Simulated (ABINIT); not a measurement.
# TiPd (Pm-3m) in ABINIT: settings compared

Aim: see how the results for TiPd move with the level of theory and the settings. Levels: PBE, revPBE+D3, LDA. Tasks: band structure, equation of state.

Program: ABINIT 10.8.3 (patched build). These are calculated values, not measurements. Logs are shortened: lines on timing, memory, paths and dates and some standing lists are left out, and cuts for length are marked. The log counts tension as positive stress, the text compression.

### 1 The structure

It takes space group Pm-3m (No. 221, cubic). The conventional cell has a = 3.180 Å, b = 3.180 Å, c = 3.180 Å, α = 90.00°, β = 90.00°, γ = 90.00°. Pd (site symmetry m-3m) has 8 Ti at 2.75 Å as nearest neighbours. Ti (site symmetry m-3m) is surrounded by 8 Pd at 2.75 Å.

### 2 Band structure, PBE

The input, run.abi:

```
# Datasets: ground state, then fixed potential
ndtset 2

# Pseudopotentials
pp_dirpath "./"
pseudos "Pd.upf, Ti.upf"

# Structure
acell 6.0093290763 6.0093290763 6.0093290763
rprim
     1.0000000000     0.0000000000     0.0000000000
     0.0000000000     1.0000000000     0.0000000000
     0.0000000000     0.0000000000     1.0000000000
ntypat 2
znucl 46 22
natom 2
typat 1 2
xred
     0.0000000000     0.0000000000     0.0000000000
     0.5000000000     0.5000000000     0.5000000000

# Plane-wave basis
ecut 42.0

# Exchange and correlation
ixc 11

# Bands and occupations
occopt 3
tsmear 0.05 eV

# SCF cycle
nstep 100

# Output
iomode 3
prtwf 0
prteig 0
prtebands 0
enunit 1
prtden1 1

# Dataset 1
kptopt1 1
ngkpt1 8 8 8
nshiftk1 1
shiftk1 0.0 0.0 0.0
nband1 19
tolvrs1 1.0e-10

# Dataset 2: bands along G-X-M-G-R-X
iscf2 -2
getden2 1
nband2 25
nbdbuf2 4
tolwfr2 1.0e-11
kptopt2 -5
ndivsm2 5
prteig2 1
prtvol2 -3
kptbounds2
     0.0000000000     0.0000000000     0.0000000000
     0.0000000000     0.5000000000     0.0000000000
     0.5000000000     0.5000000000     0.0000000000
     0.0000000000     0.0000000000     0.0000000000
     0.5000000000     0.5000000000     0.5000000000
     0.0000000000     0.5000000000     0.0000000000
```

Potentials or basis: PseudoDojo NC SR PBE v0.4.1 standard.

Command:

```bash
> abinit run.abi > log 2>&1
```

run.abo:

```text
.Version 10.8.3 of ABINIT
 DATASET    1 : space group Pm -3 m (#221); Bravais cP (primitive cubic)
================================================================================
 Values of the parameters that define the memory need for DATASET  1.
     intxc =       0    ionmov =       0      iscf =       7    lmnmax =       6
     lnmax =       6     mgfft =      36  mpssoang =       3    mqgrid =    3001
     natom =       2  nloc_mem =       1    nspden =       1   nspinor =       1
    nsppol =       1      nsym =      48    n1xccc =    2501    ntypat =       2
    occopt =       3   xclevel =       2
       mpw =        2857          nfft =       46656          nkpt =          35
================================================================================
================================================================================

 DATASET    2 : space group Pm -3 m (#221); Bravais cP (primitive cubic)
================================================================================
 Values of the parameters that define the memory need for DATASET  2.
     intxc =       0    ionmov =       0      iscf =      -2    lmnmax =       6
     lnmax =       6     mgfft =      36  mpssoang =       3    mqgrid =    3001
     natom =       2  nloc_mem =       1    nspden =       1   nspinor =       1
    nsppol =       1      nsym =      48    n1xccc =    2501    ntypat =       2
    occopt =       3   xclevel =       2
       mpw =        2849          nfft =       46656          nkpt =          34
================================================================================
================================================================================

--------------------------------------------------------------------------------
------------- Echo of variables that govern the present computation ------------
--------------------------------------------------------------------------------
 -outvars: echo values of preprocessed input variables --------
            acell      6.0093290763E+00  6.0093290763E+00  6.0093290763E+00 Bohr
              amu      1.06420000E+02  4.78800000E+01
             ecut      4.20000000E+01 Hartree
           enunit           1
           getden1          0
           getden2          1
             iscf1          7
             iscf2         -2
              ixc          11
           jdtset        1    2
           kptopt1          1
           kptopt2         -5
         kptrlatt        8    0    0      0    8    0      0    0    8
          kptrlen1     4.80746326E+01
          kptrlen2     3.00000000E+01
            natom           2
[... 587 lines left out ...]
lattice_angles: [ 90.000,  90.000,  90.000, ] # degrees, (23, 13, 12)
lattice_volume:   2.1700911E+02
convergence: {deltae:  0.000E+00, res2:  0.000E+00, residm:  9.999E-12, diffor:  0.000E+00, }
etotal    :  -1.94878729E+02
entropy   :   0.00000000E+00
fermie    :   4.34428403E-01
cartesian_stress_tensor: null
pressure_GPa: null
xred      :
- [  0.0000E+00,   0.0000E+00,   0.0000E+00, Pd]
- [  5.0000E-01,   5.0000E-01,   5.0000E-01, Ti]
cartesian_forces: null
force_length_stats: {min: null, max: null, mean: null, }
...

 Integrated electronic density in atomic spheres:
 ------------------------------------------------
 Atom  Sphere_radius  Integrated_density
    1        2.00000         15.23286304
    2        2.00000          9.42310731
================================================================================

 ----iterations are completed or convergence reached----

 Mean square residual over all n,k,spin=   46.677E-13; max=  99.986E-13
 reduced coordinates (array xred) for    2 atoms
       0.000000000000      0.000000000000      0.000000000000
       0.500000000000      0.500000000000      0.500000000000

 cartesian coordinates (angstrom) at end:
    1      0.00000000000000     0.00000000000000     0.00000000000000
    2      1.58999999891869     1.58999999891869     1.58999999891869
 length scales=  6.009329076300  6.009329076300  6.009329076300 bohr
              =  3.179999997837  3.179999997837  3.179999997837 angstroms
 Eigenvalues (   eV  ) for nkpt=  34  k points:
 kpt#   1, nband= 25, wtk=  1.00000, kpt=  0.0000  0.0000  0.0000 (reduced coord)
 -73.25383  -45.69853  -38.96136  -38.96136  -38.96136  -21.86129  -21.86129  -21.86129
   4.56012    6.76128    6.76128    8.84681    8.84681    8.84681   12.29188   12.29188
  13.95062   13.95062   13.95062   19.82397   19.82397   19.82397   26.87217   26.87306
  28.71537
 kpt#   2, nband= 25, wtk=  1.00000, kpt=  0.0000  0.1000  0.0000 (reduced coord)
 -73.25361  -45.69747  -38.96504  -38.96096  -38.96096  -21.87672  -21.86057  -21.86057
   4.74000    6.82775    6.86450    8.81594    8.81594    8.88000   12.18683   12.32912
  13.71892   13.71892   13.89774   19.00859   20.27755   20.27755   26.86898   27.12052
  29.29156
 kpt#   3, nband= 25, wtk=  1.00000, kpt=  0.0000  0.2000  0.0000 (reduced coord)
 -73.25303  -45.69469  -38.97469  -38.95993  -38.95993  -21.91691  -21.85868  -21.85868
   5.25381    7.01451    7.14961    8.73709    8.73709    8.97008   11.89895   12.39148
  13.20852   13.20852   13.75637   17.34793   21.44902   21.44902   26.86475   27.07659
  28.56926
 kpt#   4, nband= 25, wtk=  1.00000, kpt=  0.0000  0.3000  0.0000 (reduced coord)
 -73.25231  -45.69126  -38.98658  -38.95866  -38.95866  -21.96625  -21.85633  -21.85633
[... 139 lines left out ...]
 -73.25065  -45.68163  -39.00017  -38.96509  -38.96456  -22.01117  -21.87895  -21.87626
   7.39809    7.52126    7.81240    8.17323    8.64872    9.76437   11.02779   11.72111
  12.17408   13.48217   13.57048   14.81855   23.26805   23.79225   24.27218   24.36638
  29.74739
 kpt#  33, nband= 25, wtk=  1.00000, kpt=  0.0714  0.5000  0.0714 (reduced coord)
 -73.25128  -45.68588  -38.99998  -38.95933  -38.95916  -22.01824  -21.86036  -21.85953
   7.12050    7.68239    7.91611    8.42608    9.04673    9.10760   11.18171   11.21425
  12.21134   12.61629   13.42730   14.71937   24.86266   25.20162   25.75377   25.76897
  28.46844
 kpt#  34, nband= 25, wtk=  1.00000, kpt=  0.0000  0.5000  0.0000 (reduced coord)
 -73.25151  -45.68742  -38.99985  -38.95724  -38.95724  -22.02097  -21.85371  -21.85371
   7.02534    7.64101    8.38212    8.54370    8.54370    9.23261   11.00760   11.29124
  12.21595   12.21595   13.36104   14.70997   26.37100   26.37100   26.98622   27.03871
  27.32095

== END DATASET(S) ==============================================================
================================================================================

 -outvars: echo values of variables after computation  --------
            acell      6.0093290763E+00  6.0093290763E+00  6.0093290763E+00 Bohr
           etotal1    -1.9487872946E+02
            fcart1    -0.0000000000E+00 -0.0000000000E+00 -0.0000000000E+00
                      -0.0000000000E+00 -0.0000000000E+00 -0.0000000000E+00
           strten1     1.8070729466E-05  1.8070729466E-05  1.8070729466E-05
                       0.0000000000E+00  0.0000000000E+00  0.0000000000E+00
           xangst      0.0000000000E+00  0.0000000000E+00  0.0000000000E+00
                       1.5899999989E+00  1.5899999989E+00  1.5899999989E+00
             xred      0.0000000000E+00  0.0000000000E+00  0.0000000000E+00
                       5.0000000000E-01  5.0000000000E-01  5.0000000000E-01
 Calculation completed.
```

Run time: 1.9 min. Hardware: 1 thread of Arm Neoverse V1, shared host; peak memory 0.1 GiB.

Results:

```
Free energy                                           : -5302.9204 eV
Pressure                                              : -0.5 GPa
Band gap on the k mesh                                : none (metal or under the smearing width)
Valence electrons inside the program's atomic spheres : Pd 15.23; Ti 9.42
```

Levels at the corners of the path, in eV from the Fermi level:
| point | band 12 | band 13 | band 14 | band 15 | band 16 | band 17 | band 18 | band 19 |
| --- | --- | --- | --- | --- | --- | --- | --- | --- |
| Γ | -2.97 | -2.97 | -2.97 | 0.47 | 0.47 | 2.13 | 2.13 | 2.13 |
| X | -3.28 | -3.28 | -2.59 | -0.81 | -0.53 | 0.39 | 0.39 | 1.54 |
| M | -3.90 | -1.90 | -0.70 | 0.51 | 0.51 | 0.89 | 2.16 | 2.16 |
| Γ | -2.97 | -2.97 | -2.97 | 0.47 | 0.47 | 2.13 | 2.13 | 2.13 |
| R | -1.86 | -1.86 | -1.64 | -1.64 | -1.64 | 2.33 | 2.33 | 6.82 |
| X | -3.28 | -3.28 | -2.59 | -0.81 | -0.53 | 0.39 | 0.39 | 1.54 |

### 3 Equation of state, revPBE+D3

The input, run.abi:

```
# Datasets: one volume each
ndtset 7
getwfk -1
scalecart1 3*0.9795861087
scalecart2 3*0.9864848297
scalecart3 3*0.9932883884
scalecart4 3*1.0000000000
scalecart5 3*1.0066227096
scalecart6 3*1.0131594038
scalecart7 3*1.0196128224

# Pseudopotentials
pp_dirpath "./"
pseudos "Pd.GGA_PBE-JTH.xml, Ti.GGA_PBE-JTH.xml"

# Structure
acell 6.0093290763 6.0093290763 6.0093290763
rprim
     1.0000000000     0.0000000000     0.0000000000
     0.0000000000     1.0000000000     0.0000000000
     0.0000000000     0.0000000000     1.0000000000
ntypat 2
znucl 46 22
natom 2
typat 1 2
xred
     0.0000000000     0.0000000000     0.0000000000
     0.5000000000     0.5000000000     0.5000000000

# Plane-wave basis
ecut 598.650497 eV
pawecutdg 44.0

# k points
kptopt 1
ngkpt 8 8 8
nshiftk 1
shiftk 0.0 0.0 0.0

# Exchange and correlation
ixc 14
vdw_xc 6

# Bands and occupations
nband 19
occopt 3
tsmear 0.05 eV

# SCF cycle
nstep 100
tolvrs 1.0e-9

# Output
iomode 3
prtwf 1
prtden 0
prteig 0
prtebands 0
```

Potentials or basis: JTH PAW PBE v2.0.

Command:

```bash
> abinit run.abi > log 2>&1
```

Wall time 5.6 min (1 thread of Arm Neoverse V1, shared host); peak memory 0.16 GiB.

It converged, with:

```yaml
Equilibrium_volume: 15.58 Å³/atom
Bulk_modulus: 132 GPa
Pressure_derivative_of_the_bulk_modulus: "4.9 (rough: it moves with the points fitted)"
```

Energy against volume, from the lowest point:
```csv
volume (Å³/atom),energy (meV/atom)
15.114,5.59
15.436,0.00
15.757,0.30
16.079,5.76
16.400,15.53
16.722,29.46
17.043,46.96
```

Caveat: pressures at fixed basis lie under the slope of the energies; the PAW data sets were made with another functional, which shifts forces and pressure a little.

### 4 Band structure, LDA

The input, run.abi:

```
# Datasets: ground state, then fixed potential
ndtset 2

# Pseudopotentials
pp_dirpath "./"
pseudos "Pd.hgh, Ti.hgh"

# Structure
acell 3*1.0 Angstrom
rprim
     3.1800000000     0.0000000000     0.0000000000
     0.0000000000     3.1800000000     0.0000000000
     0.0000000000     0.0000000000     3.1800000000
ntypat 2
znucl 46 22
natom 2
typat 1 2
xcart
     0.0000000000     0.0000000000     0.0000000000
     1.5900000000     1.5900000000     1.5900000000 Angstrom

# Plane-wave basis
ecut 22.0

# Exchange and correlation
ixc 7

# Bands and occupations
occopt 3
tsmear 0.05 eV

# SCF cycle
nstep 100

# Output
iomode 3
prtwf 0
prteig 0
prtebands 0
prtden1 1

# Dataset 1
kptopt1 1
ngkpt1 8 8 8
nshiftk1 1
shiftk1 0.0 0.0 0.0
nband1 11
tolvrs1 1.0e-10

# Dataset 2: bands along G-X-M-G-R-X
iscf2 -2
getden2 1
nband2 17
nbdbuf2 4
tolwfr2 1.0e-11
kptopt2 -5
ndivsm2 5
prteig2 1
kptbounds2
     0.0000000000     0.0000000000     0.0000000000
     0.0000000000     0.5000000000     0.0000000000
     0.5000000000     0.5000000000     0.0000000000
     0.0000000000     0.0000000000     0.0000000000
     0.5000000000     0.5000000000     0.5000000000
     0.0000000000     0.5000000000     0.0000000000
```

Potentials or basis: HGH LDA.

Command:

```bash
> abinit run.abi > log 2>&1
```

run.abo:

```text
.Version 10.8.3 of ABINIT
 DATASET    1 : space group Pm -3 m (#221); Bravais cP (primitive cubic)
================================================================================
 Values of the parameters that define the memory need for DATASET  1.
     intxc =       0    ionmov =       0      iscf =       7    lmnmax =       6
     lnmax =       6     mgfft =      27  mpssoang =       3    mqgrid =    3001
     natom =       2  nloc_mem =       1    nspden =       1   nspinor =       1
    nsppol =       1      nsym =      48    n1xccc =       0    ntypat =       2
    occopt =       3   xclevel =       1
       mpw =        1081          nfft =       19683          nkpt =          35
================================================================================
================================================================================

 DATASET    2 : space group Pm -3 m (#221); Bravais cP (primitive cubic)
[... 698 lines left out ...]
  -0.00051    0.02479    0.05205    0.05739    0.05739    0.08472    0.15865    0.15876
   0.19391    0.19391    0.24008    0.30025    0.73871    0.73871    0.74233    0.74837
   0.74837

== END DATASET(S) ==============================================================
================================================================================

 -outvars: echo values of variables after computation  --------
            acell      1.8897261259E+00  1.8897261259E+00  1.8897261259E+00 Bohr
           etotal1    -3.2477422564E+01
            fcart1    -0.0000000000E+00 -0.0000000000E+00 -0.0000000000E+00
                      -0.0000000000E+00 -0.0000000000E+00 -0.0000000000E+00
            rprim      3.1800000000E+00  0.0000000000E+00  0.0000000000E+00
                       0.0000000000E+00  3.1800000000E+00  0.0000000000E+00
                       0.0000000000E+00  0.0000000000E+00  3.1800000000E+00
           strten1     2.0011516784E-03  2.0011516784E-03  2.0011516784E-03
                       0.0000000000E+00  0.0000000000E+00  0.0000000000E+00
           xangst      0.0000000000E+00  0.0000000000E+00  0.0000000000E+00
                       1.5900000000E+00  1.5900000000E+00  1.5900000000E+00
             xred      0.0000000000E+00  0.0000000000E+00  0.0000000000E+00
                       5.0000000000E-01  5.0000000000E-01  5.0000000000E-01
 Calculation completed.
```

It took 25 s on 1 thread of Arm Neoverse V1, shared host; peak memory 0.11 GiB.

Results:

| Item | Value |
| --- | --- |
| Free energy | -883.7557 eV |
| Band gap on the k mesh | none (metal or under the smearing width) |
| Valence electrons inside the program's atomic spheres | Pd 7.34; Ti 1.66 |

Levels at the corners of the path, in eV from the Fermi level:
| point | band 5 | band 6 | band 7 | band 8 | band 9 | band 10 |
| --- | --- | --- | --- | --- | --- | --- |
| Γ | -3.08 | -3.08 | 0.59 | 0.59 | 2.26 | 2.26 |
| X | -3.36 | -2.62 | -0.61 | -0.60 | 0.35 | 0.35 |
| M | -1.99 | -0.74 | 0.43 | 0.43 | 1.13 | 2.22 |
| Γ | -3.08 | -3.08 | 0.59 | 0.59 | 2.26 | 2.26 |
| R | -1.95 | -1.71 | -1.71 | -1.71 | 2.70 | 2.70 |
| X | -3.36 | -2.62 | -0.61 | -0.60 | 0.35 | 0.35 |

Caveat: the cutoff is too short for stress, so the log's stress isn't used; HGH potentials are hard and often keep d shells in the core, so these values are rough.
